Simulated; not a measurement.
The cell comes from COD entry 9008889, which wasn't checked; take it as a given geometry.

CrSb: DFT, PBE, PAW with the program's default frozen-core files, scalar-relativistic.

```yaml
crystal:
  lattice:
    - [4.1079989786, 0.0, 0.0]
    - [-2.0539994893, 3.5576314742, 0.0]
    - [0.0, 0.0, 5.44]
  atoms:
    - { symbol: Cr, position: [0.0, 0.0, 0.0], spin: 3.0 }
    - { symbol: Cr, position: [0.0, 0.0, 0.5], spin: 3.0 }
    - { symbol: Sb, position: [0.3333333333, 0.6666666667, 0.25] }
    - { symbol: Sb, position: [0.6666666667, 0.3333333333, 0.75] }
magnetization:
  spin_polarized: true
kpoints:
  mp_grid: { grid: [12, 12, 8] }
  band_path:
    path:
      - [0.0, 0.0, 0.0]
      - [0.5, 0.0, 0.0]
      - [0.3333333333, 0.3333333333, 0.0]
      - [0.0, 0.0, 0.0]
      - [0.0, 0.0, 0.5]
      - [0.5, 0.0, 0.5]
      - [0.3333333333, 0.3333333333, 0.5]
      - [0.0, 0.0, 0.5]
      - [0.5, 0.0, 0.5]
    npoints: 8
scf:
  occupations: { method: fermi_dirac, width: 0.03 }
hamiltonian:
  xc: pbe
  pseudopotentials: { kind: paw }
output:
  forces: true
  stress: true
  eigenvalues: true
  efg: { contact_densities: true }
  populations: true
  bader: true
  dos: { projected: true, de: 0.2, e_range: [-14, 8] }
```

Output:

```
Sb: output.efg is read without spin–orbit coupling, which moves field gradients at and beside such atoms by some per cent and up to a factor of two; PAW files take it under magnetization.noncollinear and magnetization.spin_orbit
Engine: dft
Pseudopotentials: kind: paw
Pseudopotential: Cr, paw, valence charge 14, recommended cutoff 420 eV (normal)
Pseudopotential: Sb, paw, valence charge 15, recommended cutoff 420 eV (normal)
Functional definition: PBE
  parameter kappa = 0.804
  parameter beta = 0.06672455060314922
  exchange = pbe_x(kappa = kappa, mu = beta*pi^2/3)
  correlation = pbe_c(beta = beta)
Crystal: 4 atoms, lattice volume = 79.504 Å³
Basis set: ecut = 420 eV, 1555 PW (Γ), exchange–correlation on 60×60×80 points (8 copies of the dense FFT grid, shifted against one another)
Bands: 39, of which v1, the nominal top of the filled ones, is band 29 counted from 1 (28 counted from 0)
Symmetry: 24 space group operations
Space group: P63/mmc (ITA 194), of the structure as read, at distance tolerance 4.3e-5 Å
Magnetic group: BNS 194.263 (UNI 1493), of the structure as read, at distance tolerance 4.3e-5 Å
k-points: 95 of 1152
Non-local potential: Cr, projectors of the file, l = 0: 3, l = 1: 2, l = 2: 3, l = 3: 1
Non-local potential: Sb, projectors of the file, l = 0: 2, l = 1: 2, l = 2: 2, l = 3: 2
PAW form: soft (Blöchl's): semilocal exchange-correlation on the pseudo side does not see the compensation charge
PAW one-centre angular grid: Cr, 590 points (default); XC on 64 Gauss nodes
PAW one-centre angular grid: Sb, 590 points (default); XC on 64 Gauss nodes
Initial density: superposition of atomic densities (chi_scale 0.1, normalization cell)
Starting moments: Σ|m| = 6 μB on 2 of 4 sites
Initial wavefunctions: pseudopotential atomic-orbital guess
Functional: x = pbe(κ = 0.804, μ = 0.2195149727645171), c = pbe(β = 0.06672455060314922)
SCF iter   1: F=—  HF=-19725.620464 eV  |F-HF|=—  |Δ(HF+E_count)|=         —  Δρ=8.07e-2 (↑8.07e-2 ↓2.85e-2)  dr2=7.97e0  dr2_m=8.63e-1  M=4.230 μB ∫|m|=4.602 μB  β_m=0.30  ethr=3.10e-3  ⟨swp⟩=6.8  Hψ=29671  notcnv=0
Mixer restart at iter 1: flushing history
preconditioner: auto → Kerker (q_TF=auto, 2.589 Å⁻¹)  [metal: Δε(μ)=0.005 eV  Ē_g=7.024 eV  σ=0.030 eV  W_gap=0.04  n_scr=22 (ndim 8)  ℏωp=19.5 eV  f_vac=0.000  D(μ)=3.76/eV (n_scr^D=34)]
spin=Collinear: Kerker preconditioning applied to the charge; magnetization (m = ρ↑ − ρ↓) channel mixes plain (no charge-response kernel on spin).
SCF iter   2: F=—  HF=-19724.182018 eV  |F-HF|=—  |Δ(HF+E_count)|=    1.44e0  Δρ=2.46e-2 (↑2.46e-2 ↓2.26e-2)  dr2=1.55e0  dr2_m=7.85e-2  M=4.763 μB ∫|m|=5.288 μB  β_m=0.38  ethr=3.10e-3  ⟨swp⟩=2.6  Hψ=16256  notcnv=0  defer=430
SCF iter   3: F=—  HF=-19723.867462 eV  |F-HF|=—  |Δ(HF+E_count)|=   3.15e-1  Δρ=1.55e-2 (↑1.44e-2 ↓1.55e-2)  dr2=1.93e-1  dr2_m=1.03e-1  M=5.065 μB ∫|m|=5.730 μB  β_m=0.69  ethr=2.67e-3  ⟨swp⟩=2.0  Hψ=9917  notcnv=0  defer=432
SCF iter   4: F=—  HF=-19723.882092 eV  |F-HF|=—  |Δ(HF+E_count)|=         —  Δρ=7.35e-3 (↑7.35e-3 ↓2.09e-3)  dr2=5.21e-2  dr2_m=1.12e-2  M=5.158 μB ∫|m|=5.969 μB  β_m=0.69  ethr=3.33e-4  ⟨swp⟩=2.2  Hψ=13929  notcnv=0  defer=462
Mixer restart at iter 4: flushing history
SCF iter   5: F=—  HF=-19723.882661 eV  |F-HF|=—  |Δ(HF+E_count)|=   5.69e-4  Δρ=1.76e-3 (↑1.76e-3 ↓1.17e-3)  dr2=7.21e-3  dr2_m=3.42e-4  M=5.120 μB ∫|m|=5.925 μB  β_m=0.66  ethr=8.98e-5  ⟨swp⟩=2.4  Hψ=14359  notcnv=0  defer=460
SCF iter   6: F=—  HF=-19723.880509 eV  |F-HF|=—  |Δ(HF+E_count)|=   2.15e-3  Δρ=1.47e-3 (↑1.47e-3 ↓6.50e-4)  dr2=4.98e-3  dr2_m=3.83e-4  M=5.143 μB ∫|m|=5.958 μB  β_m=0.75  ethr=1.24e-5  ⟨swp⟩=2.0  Hψ=14056  notcnv=0  defer=460
SCF iter   7: F=—  HF=-19723.879428 eV  |F-HF|=—  |Δ(HF+E_count)|=   1.08e-3  Δρ=9.42e-4 (↑9.42e-4 ↓3.54e-4)  dr2=1.08e-3  dr2_m=8.41e-5  M=5.138 μB ∫|m|=5.953 μB  β_m=0.88  ethr=8.58e-6  ⟨swp⟩=2.0  Hψ=10694  notcnv=0  defer=460
SCF iter   8: F=—  HF=-19723.879963 eV  |F-HF|=—  |Δ(HF+E_count)|=   5.35e-4  Δρ=1.73e-4 (↑1.73e-4 ↓1.64e-4)  dr2=1.24e-4  dr2_m=4.58e-7  M=5.143 μB ∫|m|=5.960 μB  β_m=0.94  ethr=1.86e-6  ⟨swp⟩=2.0  Hψ=10290  notcnv=0  defer=460
SCF iter   9: F=—  HF=-19723.879987 eV  |F-HF|=—  |Δ(HF+E_count)|=   2.36e-5  Δρ=6.39e-5 (↑6.39e-5 ↓3.98e-5)  dr2=1.16e-5  dr2_m=2.91e-7  M=5.145 μB ∫|m|=5.963 μB  β_m=0.97  ethr=2.15e-7  ⟨swp⟩=2.0  Hψ=9504  notcnv=0  defer=460
SCF iter  10: F=—  HF=-19723.879997 eV  |F-HF|=—  |Δ(HF+E_count)|=   1.05e-5  Δρ=2.72e-5 (↑2.72e-5 ↓2.27e-5)  dr2=2.81e-6  dr2_m=9.61e-9  M=5.145 μB ∫|m|=5.963 μB  β_m=0.92  ethr=2.00e-8  ⟨swp⟩=2.5  Hψ=11124  notcnv=0  defer=460
SCF iter  11: F=—  HF=-19723.879997 eV  |F-HF|=—  |Δ(HF+E_count)|=   4.77e-8  Δρ=8.07e-6 (↑4.66e-6 ↓8.07e-6)  dr2=1.72e-7  dr2_m=5.87e-9  M=5.145 μB ∫|m|=5.963 μB  β_m=0.96  ethr=4.84e-9  ⟨swp⟩=2.5  Hψ=11071  notcnv=0  defer=460
SCF iter  12: F=—  HF=-19723.879997 eV  |F-HF|=—  |Δ(HF+E_count)|=   4.25e-8  Δρ=1.76e-6 (↑1.76e-6 ↓1.13e-6)  dr2=2.17e-9  dr2_m=9.85e-10  M=5.145 μB ∫|m|=5.962 μB  β_m=0.98  ethr=2.96e-10  ⟨swp⟩=2.0  Hψ=9394  notcnv=0  defer=460
SCF iter  13: F=-19723.879997 eV  HF=-19723.879997 eV  |F-HF|=6.04e-10  |Δ(HF+E_count)|=  2.18e-10  Δρ=5.74e-7 (↑5.74e-7 ↓2.95e-7)  dr2=7.48e-10  dr2_m=1.78e-11  M=5.145 μB ∫|m|=5.962 μB  ethr=3.74e-12  ⟨swp⟩=7.1  Hψ=27582  notcnv=0
SCF 1 converged in 13 iterations: F = -19723.879997 eV  dr2 = 7.48e-10
  greatest PAW one-centre occupation: 1.000 electrons in one spin orbital (limit 2), on the Cr atom at site 1 (counted from 0), in its partial waves of l = 0
WARN: an SCF from antiferromagnetic starting moments (-3.00, 3.00, 0.00, 0.00 Bohr magnetons, atom by atom) was not made, by what the run has read of turns of its moments that order reads lower: the deck asks for what bars it, or types moments that do (magnetization.spin_polarized, in the input reference, names some of the keys), or the run goes by scf.lower_state_search: light, the default, which as a rule tries one only behind a close that has lost an order of both signs, or on which an open d or half-filled 4f shell of a PAW file has lost a moment that was set nearer to Hund's than to what is left; or, under a Hubbard U, one that names an f shell that the input leaves bare beside given moments, or a larger moment for a shell of low spin that is given one. standard, with a start from the atoms, tries one behind each close (in a relaxation, ahead of its steps or at their end). To set out from that order, type those moments (crystal.atoms[].spin; where shells were raised to Hund's moment, beside crystal.symmetry.detect: false) under scf.lower_state_search: light. The bands of the close that named these starting moments, or of the one ahead of a search that led to it (under cold or Methfessel-Paxton smearing those of the Gaussian ahead of it) read a cost of -246.66 meV for the turn to them, carried on from a small turn (-246.66 by the pairs of d shells alone)
NSCF: frozen V_eff on 65 k-points
SCF converged after 13 iterations
Magnetization: 5.1450 μB (31.5725 up, 26.4275 down)
Absolute magnetization: 5.9720 μB (∫|ρ↑−ρ↓|, with the PAW one-centre terms)
Spin contamination: 0.1823 ħ² per cell (⟨S²⟩ above its minimum at these occupations)
Per-site moments (μB) at R_I (Å): [(2.562499394646037, 1.122), (2.562499394646039, 1.122), (-0.13314740560261032, 1.127779717644176), (-0.13314740560261049, 1.127779717644176)]
Free energy (F): -19723.879997 eV
Harris-Foulkes:  -19723.879997 eV  (|F-HF|=6.04e-10)
Internal energy: -19723.872207 eV  (E = F + TS)
E sigma→0 (E₀):  -19723.876102 eV
Entropy (-TS):   -0.007791 eV (-1.948 meV/atom)
Fermi energy:    13.233765 eV
--- Per-component energies (eV) ---
  E_band       = -678.223085
  E_kinetic    = 1103.097400
  E_local      = -6018.377551  (includes V_loc(G=0)·N_el)
  E_nonlocal   = 893.949690
  E_hartree    = 2688.076549
  E_xc         = -555.378575
  E_vxc        = -547.876039  (∫ρ·V_xc dr)
  E_paw        = -11551.761056  (= ΣΔE_a)
  E_vpaw       = -1485.172015  (= ΣTr[D̂ρ^β])
  E_aug_tail   = 0.000684  (compensation charges beyond the density's cutoff)
  E_ewald      = -6283.479347
  E_smearing   = -0.007791  (= −TS)
  E_closure    = 0.000000  (closes the sum)
  Σ components = -19723.879997   (vs F -19723.879997, Δ=0.00e0)
--- Forces (eV/Å), atoms counted from 1 ---
  atom   1  Cr     0.00000000    -0.00000000     0.00000000
  atom   2  Cr     0.00000000     0.00000000     0.00000000
  atom   3  Sb     0.00000000    -0.00000000     0.00000000
  atom   4  Sb     0.00000000     0.00000000    -0.00000000
  max |Σ_I F_I| component: 2.31e-18 eV/Å
--- Stress (GPa, compression-positive) ---
       -0.728614       0.000000      -0.000000
        0.000000      -0.728614      -0.000000
       -0.000000      -0.000000       7.410459
  P = ⅓ Tr σ = 1.9844 GPa (19.844 kbar)
--- PAW observables at the nuclei: V_zz in 10²¹ V/m², potentials from the cell's mean, atoms counted from 1 ---
  atom   1  Cr V_zz =    -4.775898   η = 0.0000   by run symmetry: allowed
            electrostatic potential = -2863.084800 V   contact ρ = 76321.020681 e/Å³   contact ρ_s (e/Å³): all electrons -0.771629, valence +3.926416
  atom   2  Cr V_zz =    -4.775898   η = 0.0000   by run symmetry: allowed
            electrostatic potential = -2863.084800 V   contact ρ = 76321.020681 e/Å³   contact ρ_s (e/Å³): all electrons -0.771629, valence +3.926416
  atom   3  Sb V_zz =    +6.991441   η = 0.0000   by run symmetry: allowed
            electrostatic potential = -8413.168709 V   contact ρ = 1350054.531336 e/Å³   contact ρ_s (e/Å³): all electrons -5.760752, valence -5.663279
  atom   4  Sb V_zz =    +6.991441   η = 0.0000   by run symmetry: allowed
            electrostatic potential = -8413.168709 V   contact ρ = 1350054.531336 e/Å³   contact ρ_s (e/Å³): all electrons -5.760752, valence -5.663279
--- Band table (eV; the first three rows and the last of 190) ---
  k-point 0 ↑: bands = ["-59.1667", "-59.1388", "-30.6085", "-30.6085", "-30.5814", "-30.5814", "-30.5381", "-30.2870", "-15.4474", "-15.4474", "-15.4212", "-15.4150", "-15.4096", "-15.4096", "-15.3903", "-15.3903", "-15.3861", "-15.3861", "1.4850", "5.1101", "7.8182", "9.7901", "9.7901", "10.7630", "11.2224", "11.2224", "11.9367", "11.9367", "13.0670", "13.0670", "13.9994", "13.9994", "14.8371", "16.3855", "16.5740", "16.7755", "16.7755", "19.1206", "19.3449"]
  k-point 1 ↑: bands = ["-59.1656", "-59.1398", "-30.6075", "-30.6075", "-30.5825", "-30.5825", "-30.5287", "-30.2967", "-15.4462", "-15.4462", "-15.4210", "-15.4152", "-15.4117", "-15.4117", "-15.3895", "-15.3895", "-15.3860", "-15.3860", "1.5620", "4.7532", "8.2587", "9.8477", "9.8477", "10.8268", "11.2651", "11.2651", "11.8214", "11.8214", "12.8155", "12.8155", "14.3361", "14.3361", "14.6152", "16.1334", "16.6273", "16.7470", "16.7470", "19.2978", "19.2978"]
  k-point 2 ↑: bands = ["-59.1626", "-59.1429", "-30.6046", "-30.6046", "-30.5854", "-30.5854", "-30.5018", "-30.3243", "-15.4428", "-15.4428", "-15.4202", "-15.4169", "-15.4169", "-15.4158", "-15.3879", "-15.3879", "-15.3858", "-15.3858", "1.7914", "4.0476", "9.1942", "10.0179", "10.0179", "10.9906", "11.3898", "11.3898", "11.5022", "11.5022", "12.4483", "12.4483", "14.1626", "14.9366", "14.9366", "15.2091", "16.6474", "16.6474", "17.1830", "19.2174", "19.2174"]
  k-point 94 ↓: bands = ["-56.5164", "-56.5164", "-27.9751", "-27.9751", "-27.9228", "-27.9228", "-27.9214", "-27.9214", "-15.4736", "-15.4736", "-15.4655", "-15.4655", "-15.4455", "-15.4455", "-15.4203", "-15.4203", "-15.4188", "-15.4188", "4.0929", "4.0929", "8.6916", "8.6916", "9.5135", "9.5135", "12.2730", "12.2730", "14.0659", "14.0659", "14.5022", "14.5022", "14.9633", "14.9633", "15.4067", "15.4067", "18.4145", "18.4145", "20.4842", "20.4842", "21.5100"]
--- Löwdin populations: 4 sites ---
  site symbol       q [e]    m [muB]
     0     Cr     13.7624     2.8633
     1     Cr     13.7624     2.8633
     2     Sb     15.1177    -0.3062
     3     Sb     15.1177    -0.3062
  spilling = 0.004135 (of n_electrons = 58.000000)
--- Bader charges: 4 sites ---
  site symbol  charge [e]  shift [e]    m [muB]
     0     Cr      0.5385     0.0034     2.7077
     1     Cr      0.5385     0.0034     2.7077
     2     Sb     -0.5385     0.0034    -0.1351
     3     Sb     -0.5385     0.0034    -0.1351
  estimated error of the sums over rays = 8.7e-4 e
```

populations.tsv:

```
# site	symbol	l	j	q_up	q_dn
# orbitals = lowdin
# n_electrons = 58.000000
# spilling = 0.004135
0	Cr	0_3S	-	0.995075	0.995462
0	Cr	0_4S	-	0.312432	0.263743
0	Cr	1_3P	-	2.996170	2.996524
0	Cr	2_3D	-	4.009179	1.193828
1	Cr	0_3S	-	0.995075	0.995462
1	Cr	0_4S	-	0.312432	0.263743
1	Cr	1_3P	-	2.996170	2.996524
1	Cr	2_3D	-	4.009179	1.193828
2	Sb	0_5S	-	0.788106	0.801823
2	Sb	1_5P	-	1.619057	1.913556
2	Sb	2_4D	-	4.998561	4.996580
3	Sb	0_5S	-	0.788106	0.801823
3	Sb	1_5P	-	1.619057	1.913556
3	Sb	2_4D	-	4.998561	4.996580
```

bader_charges.tsv:

```
# site	symbol	x_ang	y_ang	z_ang	partial_charge_e	electrons	volume_ang3	relative_density_drop	shared_charge_e	partial_wave_shift_e	spin_moment_mub
# quadrature_error_electrons = 8.7e-4
0	Cr	0.0000	0.0000	0.0000	0.53852	23.46148	13.08	-	0.53852	0.00336	2.70766
1	Cr	0.0000	0.0000	2.7200	0.53851	23.46149	13.08	-	0.53851	0.00336	2.70766
2	Sb	0.0000	2.3718	1.3600	-0.53851	51.53851	26.68	-	-0.53851	0.00336	-0.13514
3	Sb	2.0540	1.1859	4.0800	-0.53852	51.53852	26.68	-	-0.53852	0.00336	-0.13514
```

Runs of this kind can end on a higher state of the open shell or of the magnetic order, so this needn't be the ground state of the method.

Timing: the run behind this (4 atoms in its input) took 70 s of wall time on one thread (processor not recorded). The program was a development build.
